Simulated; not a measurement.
Which YAML input does this script hand to the engine? (the DFT code, driven from Python)

`sio2.py`:
```python
from dataclasses import dataclass
import json

import dft as az
from ase import Atoms
from ase.io import write
import numpy as np


@dataclass(frozen=True)
class RunConfig:
    functional: str = 'PBE'
    mesh: tuple[int, ...] = (3, 3, 2)
    smearing: str = 'fixed'
    max_iterations: int = 60


cfg = RunConfig()

structure = (
    az.Lattice.of((4.9158, 0.0, 0.0), (-2.4579, 4.257208, 0.0), (0.0, 0.0, 5.4091))
    .atom('Si', (0.5303, 0.0, 1 / 3))
    .atom('Si', (0.0, 0.5303, 2 / 3))
    .atom('Si', (0.4697, 0.4697, 0.0))
    .atom('O', (0.1462, 0.4142, 0.881))
    .atom('O', (0.5858, 0.732, 0.214333))
    .atom('O', (0.268, 0.8538, 0.547667))
    .atom('O', (0.4142, 0.1462, 0.119))
    .atom('O', (0.732, 0.5858, 0.785667))
    .atom('O', (0.8538, 0.268, 0.452333))
)

base = (
    structure.calculation()
    .functional(cfg.functional)
    .basis(20 * az.Ha, xc_grid=1)
    .accuracy('medium')
    .kpoints(*cfg.mesh)
    .occupations(cfg.smearing)
    .mixing('anderson', preconditioner='none')
    .scf(max_iterations=cfg.max_iterations, algorithm='density_mixing')
    .relax()
)
outcome = base.run(threads=1, events_out='stream.ndjson')
with open('stream.ndjson') as stream:
    events = [json.loads(line) for line in stream]
steps = [e['data'] for e in events if e['event'] == 'relax_step']
report = outcome.report
for s in steps:
    flag = '' if s['accepted'] else '  (rejected)'
    print('step %2d  E = %.5f eV  largest force component = %.4f eV/A%s' % (s['step'], s['lagrangian_ev'], s['allowed_force_max_ev_ang'], flag))

first, last = steps[0], steps[-1]
symbols = [site.symbol for site in outcome.lattice.sites]
print(f'energy gained {first["lagrangian_ev"] - last["lagrangian_ev"]:.4f} eV in {len(steps) - 1} steps')

print('atom   start x y z (A)              end x y z (A)')
for symbol, a, b in zip(symbols, first['positions_ang'], last['positions_ang']):
    print(f'{symbol:3s}', ' '.join(f'{v:8.4f}' for v in a), '  ', ' '.join(f'{v:8.4f}' for v in b))

relaxed = Atoms(symbols, positions=[site.position_ang for site in outcome.lattice.sites], cell=outcome.lattice.cell_ang, pbc=True)
write('relaxed.cif', relaxed, format='cif')

n_atoms = len(report['lattice']['sites'])
print('F =', round(report['free_energy_ev'], 4), 'eV for', n_atoms, 'atoms')
print('E(sigma -> 0) =', round(report['energy_sigma0_ev'], 4), 'eV, TS =', round(report['entropy_ts_ev'], 5), 'eV')
print('closed by', report['closed_by'], 'after', report['n_iterations'], 'iterations')
```

```console
$ python sio2.py
DeckWarning: the atoms were moved onto the symmetric positions of the space group found under crystal.symmetry.tolerance 1.0e-5 (fractional; no operation is sought that the atoms, as they stand in a [...]
step  1  E = -5322.15136 eV  largest force component = 0.3450 eV/A
step  2  E = -5322.16900 eV  largest force component = 0.2718 eV/A
step  3  E = -5322.19616 eV  largest force component = 0.3647 eV/A
step  4  E = -5322.20523 eV  largest force component = 0.0164 eV/A
step  5  E = -5322.20523 eV  largest force component = 0.0166 eV/A
step  6  E = -5322.20537 eV  largest force component = 0.0072 eV/A
energy gained 0.0540 eV in 5 steps
atom   start x y z (A)              end x y z (A)
Si    2.6068   0.0000   1.8030      2.6261  -0.0000   1.8030
Si   -1.3034   2.2576   3.6061     -1.3131   2.2743   3.6061
Si    1.1545   1.9996   0.0000      1.1448   1.9829   0.0000
O    -0.2994   1.7633   4.7654     -0.3403   1.7459   4.7991
O     1.0805   3.1163   1.1594      1.1161   3.0896   1.1930
O    -0.7811   3.6348   2.9624     -0.7758   3.6790   2.9961
O     1.6768   0.6224   0.6437      1.6821   0.5782   0.6100
O     2.1585   2.4939   4.2497      2.1176   2.5113   4.2161
O     3.5384   1.1409   2.4467      3.5740   1.1676   2.4130
F = -5322.2054 eV for 9 atoms
E(sigma -> 0) = -5322.2054 eV, TS = 0.0 eV
closed by deck_thresholds after 5 iterations
```
(Warnings from the package without file and line, shortened.)

`input.yaml`:
```yaml
crystal:
  lattice:
    - [4.9158, 0.0, 0.0]
    - [-2.4579, 4.257208, 0.0]
    - [0.0, 0.0, 5.4091]
  atoms:
    - { symbol: Si, position: [0.5303, 0.0, 0.3333333333333333] }
    - { symbol: Si, position: [0.0, 0.5303, 0.6666666666666666] }
    - { symbol: Si, position: [0.4697, 0.4697, 0.0] }
    - { symbol: O, position: [0.1462, 0.4142, 0.881] }
    - { symbol: O, position: [0.5858, 0.732, 0.214333] }
    - { symbol: O, position: [0.268, 0.8538, 0.547667] }
    - { symbol: O, position: [0.4142, 0.1462, 0.119] }
    - { symbol: O, position: [0.732, 0.5858, 0.785667] }
    - { symbol: O, position: [0.8538, 0.268, 0.452333] }
accuracy: medium
basis:
  ecutwfc: 544.22772491976
  xc_grid: 1
kpoints:
  mp_grid:
    grid: [3, 3, 2]
hamiltonian:
  xc: pbe
scf:
  max_iter: 60
  algorithm: density_mixing
  mixing:
    algorithm: anderson
    preconditioner: none
  occupations:
    method: fixed
relax: {}
```

These settings explore the input space; cutoff and mesh may be short of convergence. Energy and stress may still move on a finer k-point mesh. Energies along a relaxation are free energies. A last row that repeats the one before re-solves the same geometry more tightly. The starting cell is as deposited in a crystallographic database; the results hold for this polymorph, which needn't be the stable one. The whole script took 10 s on 1 thread of Arm Neoverse V1 (shared host), peak memory 0.44 GiB.

(Lines on the test bed's own set-up are left out of the output.)
